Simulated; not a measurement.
NbRh under changes of volume

One of the cells (15.249 Å³/atom); the others are scaled copies at fixed shape and fractional positions:

```
Rh Nb
1.0
     4.51000    0.00000    0.00000
     0.00000    2.81300    0.00000
     0.00000    0.00000    4.80800
Rh Nb
2 2
Direct
  0.75000 0.50000 0.32800
  0.25000 0.50000 0.67200
  0.75000 0.00000 0.81800
  0.25000 0.00000 0.18200
```

```yaml
Program: an electronic-structure code
Functional: r2SCAN
Potentials_or_basis: built-in PAW
Cutoff: "500 eV (not typed: the program's choice for these potentials)"
k_mesh: 6 × 9 × 6
Occupations: fermi-dirac, width 0.05 eV
Spin: no spin polarisation
```

```csv
volume (Å³/atom),energy over the lowest point (meV/atom),pressure (GPa),largest force (eV/Å)
14.334,94.00,24.9,0.765
14.639,53.20,18.1,0.740
14.944,24.73,12.0,0.717
15.249,7.37,6.4,0.696
15.554,0.00,1.5,0.677
15.859,1.64,-3.0,0.660
16.164,?,?,?
```

Q: What does the run at 16.164 Å³/atom give?

A: Energy over the lowest point 11.38 meV/atom; pressure -7.1 GPa; largest force 0.644 eV/Å.

Worked out: A Birch-Murnaghan fit of order 3 (a polynomial in V^(-2/3)) to the other rows has its minimum at 15.65 Å³/atom with B0 = V·E''(V) = 235 GPa and B' = 4.3 at fixed shape and positions, which overstates the stiffness. It gives 11.40 meV/atom at 16.164 Å³/atom, against the run's 11.38, and -dE/dV = -7.1 GPa, against -7.1.

Energies are extrapolated to zero smearing.

Caveats: the PAW data sets come from PBE, with cores solved anew for the run's functional, which leaves a small shift of forces and pressure.

Time and hardware: 7 timed runs behind this (r2SCAN single point; inputs of 4 atoms) needed 11 to 14 s of wall time each (median 11 s), on 2 threads of Arm Neoverse V2. Launch command: `dft run input.yaml --threads 2 --pin off --max-ram 5632MiB --backend cpu --events-out ev --progress --plain --runs-dir out`. The hosts were shared, and the program was a development build.
